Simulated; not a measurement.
Re across functionals

```
Re
1.0
     0.00000    1.97500    1.97500
     1.97500    0.00000    1.97500
     1.97500    1.97500    0.00000
Re
1
Direct
  0.00000 0.00000 0.00000
```

The geometry is COD entry 1534939, unchecked; take it as a test cell.

No spin–orbit coupling, which matters for the heavy atoms here.

One fixed cell is solved with several functionals by full-potential LAPW, scalar-relativistically. A positive pressure means that the functional wants a larger cell.

The runs use a Γ-centred 14×14×14 k mesh, Fermi–Dirac smearing of 0.05 eV, basis error target 0.25 meV/atom, no spin polarisation.

```
setting  P (GPa)  lowest level at Γ above −25 eV, from the valence-band top or, without a gap, the Fermi level (eV)
    PBE        ?                                                                                              -9.81
    LDA   -23.75                                                                                              -9.77
 PBEsol   -18.39                                                                                              -9.83
 r²SCAN        ?                                                                                             -10.35
```

Task: What belongs in the row "PBE", column "P (GPa)"?

Result: -9.00.

Task: Give the missing entry: row "r²SCAN", column "P (GPa)".

Result: -15.22.

Timing: 4 timed runs behind this needed 21 to 32 s of wall time each, on one thread of AMD EPYC 7R43 (Zen 3), where recorded. Launch command of the longest: `dft run input.yaml --threads 1 --pin off --max-ram 2048MiB --backend cpu --events-out ev --progress --plain --runs-dir out`. Some hosts were shared, so the times are rough. The program was a development build.
